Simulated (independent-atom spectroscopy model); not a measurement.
## AlAgS₂: electron backscattering and penetration

Material: AlAgS₂, density 3.972 g/cm³ (from a cell in the Crystallography Open Database). Simulated by single-scattering Monte Carlo in a thick homogeneous target (6000 tracks per energy, so values carry statistical noise): Dirac partial-wave elastic cross sections of free atoms and continuous slowing down by the Joy-Luo formula, without straggling or secondary electrons. Tracks are followed down to 3 % of the beam energy or 100 eV, whichever is larger.

Beam tilt 0° from the normal.

```
beam (keV)  backscatter coefficient  mean exit energy / beam energy  depth holding 99 % of tracks (nm)  median deposition depth (nm)  radius holding 90 % of exits (nm)
        10                     0.29                            0.69                                730                           230                                390
        20                     0.29                            0.69                               2200                           720                               1300
        30                     0.30                            0.69                               4500                          1400                               2500
```

Run: 2.0 s of CPU time on 1 thread of Intel(R) Xeon(R) Processor @ 2.60GHz (shared host), peak memory 0.87 GiB.
